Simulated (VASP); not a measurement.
The system is LaAs.

```
CELL_PARAMETERS angstrom
3.90118 0.00000 0.00000
0.00000 3.90118 0.00000
0.00000 0.00000 3.38872
ATOMIC_POSITIONS crystal
La 0.00000 0.00000 0.00000
As 0.50000 0.50000 0.50000
```

The cell comes from a database or a generator and needn't be the stable form of this composition.

* Program: VASP 6.6.1
* Task: single point
* Functional: PBE
* Potentials or basis: VASP PAW PBE potentials, release 64 (La, As)
* Cutoff: 520 eV
* k mesh: 7 × 7 × 8
* Occupations: fermi-dirac, width 0.05 eV
* Spin: no spin polarisation

On this cell: pressure 0.0 GPa; largest force under 0.003 eV/Å; band gap on the k mesh none (metal or under the smearing width).

The same run follows on a disturbed copy (atoms moved at random, drawn with an rms of 0.05 Å):

```xyz
2
Lattice="3.9012 0.0000 0.0000 0.0000 3.9012 0.0000 0.0000 0.0000 3.3887" Properties=species:S:1:pos:R:3 pbc="T T T"
La   -0.0633    0.0151   -0.0283
As    1.9229    1.9235    1.7044
```

Problem. What changes?

Solution. The energy (extrapolated to zero smearing) moves by +2.2 meV/atom; pressure 0.1 GPa; largest force 0.159 eV/Å; band gap on the k mesh none (metal or under the smearing width).

Forces in eV/Å, atoms in the order of the input:
```
La   0.103 -0.122  0.008
As  -0.103  0.122 -0.008
```

Stress tensor (GPa, compression positive):
```
-0.65 -0.09  0.01
-0.09 -0.66 -0.01
 0.01 -0.01  1.60
```

Of two timed runs behind this (PBE single point; inputs of 2 atoms), the shorter needed 22 s of wall time and the longer 78 s, on one MPI rank of Intel Xeon 6975P-C (Granite Rapids). Launch command: `mpirun -np 1 vasp_std > vasp.out`. The hosts were shared with other jobs, which can slow a run.
